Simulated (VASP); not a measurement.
Ti2AlC, 8 atoms in the cell. It takes space group P6_3/mmc (No. 194, hexagonal). The conventional cell has a = 3.057 Å, b = 3.057 Å, c = 13.686 Å, α = 90.00°, β = 90.00°, γ = 120.00°. Ti (site symmetry 3m) is surrounded by 3 C at 2.11 Å. Al (site symmetry -6m2) has 6 Ti at 2.88 Å and 6 Al at 3.06 Å as nearest neighbours. C (site symmetry -3m) is surrounded by 6 Ti at 2.11 Å. The cell comes from a database or a generator and needn't be the stable form of this composition.

```yaml
Program: VASP 6.6.1
Task: core levels
Functional: PBEsol
Potentials_or_basis: VASP PAW PBE potentials, release 64 (Ti_sv, Al, C)
Cutoff: 520 eV
k_mesh: 11 × 11 × 3
Occupations: methfessel-paxton, width 0.1 eV
Spin: no spin polarisation
Further_INCAR_settings: ALGO = Fast; EDIFF = 1e-06; NELECT = 62.5
```

Potentials or basis: VASP PAW PBE potentials, release 64 (Ti_sv, Al, C).

Run with:

```sh
$ cat potpaw_PBE.64/Ti_sv/POTCAR potpaw_PBE.64/Ti_sv/POTCAR potpaw_PBE.64/Al/POTCAR potpaw_PBE.64/C/POTCAR > POTCAR
$ mpirun -np 4 vasp_std > vasp.out
```

Hardware: 4 MPI ranks on Intel(R) Xeon(R) Platinum 8375C CPU @ 2.90GHz (Ice Lake) (shared host).

Task: How long does it take, and how much memory?

Result: Run time: 5.8 min on 4 MPI ranks on Intel(R) Xeon(R) Platinum 8375C CPU @ 2.90GHz (Ice Lake), on a shared host, peak memory 0.34 GiB a rank. Counts: scf iterations 54, k points 42.
